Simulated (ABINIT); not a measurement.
CuF2:

```xyz
3
Lattice="3.7470 0.0000 0.0000 0.0000 3.7470 0.0000 0.0000 0.0000 3.6073" Properties=species:S:1:pos:R:3 pbc="T T T"
Cu    0.0000    0.0000    0.0000
F     0.0000    1.8735    0.0000
F     1.8735    0.0000    0.0000
```

The cell comes from a database or a generator and needn't be the stable form of this composition.

Base run:

```yaml
Program: ABINIT 10.8.3 (patched build)
Functional: LDA
Potentials_or_basis: JTH PAW LDA v2.0
Cutoff: 707 eV
k_mesh: 7 × 7 × 7
Occupations: fermi-dirac, width 0.05 eV
Spin: no spin polarisation
```

Its results: band gap on the k mesh none (metal or under the smearing width); pressure -7.0 GPa.

Problem. The run is repeated on the same cell with these changes: functional from LDA to PBEsol; potentials or basis from JTH PAW LDA v2.0 to PseudoDojo NC SR PBEsol v0.4.1 standard; cutoff from 707 eV to 1252 eV. What comes out?

Solution. Band gap on the k mesh none (metal or under the smearing width); pressure -3.2 GPa.

Caveats: an odd number of electrons without spin polarisation forces a metal; a magnetic or distorted state may lie lower; the run has no spin polarisation; semilocal functionals often make such compounds metallic where correlation or magnetic order opens a gap, which also shifts bond lengths.

Not every run made on this cell is shown here.

Wall time of the runs with 3 atoms in the input: LDA band structure, 2.2 min; PBEsol band structure, 5.6 min. They ran on one thread of Arm Neoverse V1. Launch command: `abinit run.abi > log 2>&1`. The times give a sense of scale, and aren't a controlled comparison. The hosts were shared with other jobs, which can slow a run.
